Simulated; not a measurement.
MnPt3 under changes of volume

One of the cells (14.830 Å³/atom); the others are scaled copies at fixed shape and fractional positions:

```xyz
4
Lattice="3.9000 0.0000 0.0000 0.0000 3.9000 0.0000 0.0000 0.0000 3.9000" Properties=species:S:1:pos:R:3 pbc="T T T"
Pt    1.9500    1.9500    0.0000
Pt    1.9500    0.0000    1.9500
Pt    0.0000    1.9500    1.9500
Mn    0.0000    0.0000    0.0000
```

| Item | Value |
| --- | --- |
| Program | unnamed code |
| Functional | r2SCAN |
| Potentials or basis | built-in PAW |
| Cutoff | 500 eV (not typed: the program's choice for these potentials) |
| k mesh | 7 × 7 × 7 |
| Occupations | fermi-dirac, width 0.05 eV |
| Spin | collinear spin, ferromagnetic start |
| Starting moments | [0.0, 0.0, 0.0, 4.0] μB |

```csv
volume (Å³/atom),energy over the lowest point (meV/atom),pressure (GPa),moment (μB per cell)
13.940,51.76,18.7,4.38
14.237,23.54,12.1,4.39
14.533,6.73,6.3,4.40
14.830,0.00,1.2,4.41
15.126,?,?,?
15.423,12.09,-7.1,4.45
15.720,28.66,-10.4,4.50
```

Task: What does the run at 15.126 Å³/atom give?

Result: Energy over the lowest point 2.16 meV/atom; pressure -3.2 GPa; moment 4.43 μB per cell.

Worked out: A Birch-Murnaghan fit of order 3 (a polynomial in V^(-2/3)) to the other rows has its minimum at 14.90 Å³/atom with B0 = V·E''(V) = 232 GPa and B' = 5.7. It gives 2.17 meV/atom at 15.126 Å³/atom, against the run's 2.16, and -dE/dV = -3.3 GPa, against -3.2. A parabola through the other rows of the moment, of slope 0.0828 μB per Å³/atom there, gives 4.43 μB, against the run's 4.43.

Energies are extrapolated to zero smearing.

Caveats: the magnetic or orbital state may not be the lowest; the PAW data sets come from PBE, with cores solved anew for the run's functional, which leaves a small shift of forces and pressure.

Timing: 7 timed runs behind this (r2SCAN single point; inputs of 4 atoms) took 18 to 22 s of wall time each (median 20 s), on one thread of Intel Xeon at 2.3 GHz. Launch command: `dft run input.yaml --threads 1 --pin off --max-ram 3584MiB --backend cpu --events-out ev --progress --plain --runs-dir out`. The hosts were shared, so the times are rough. The program was a development build.
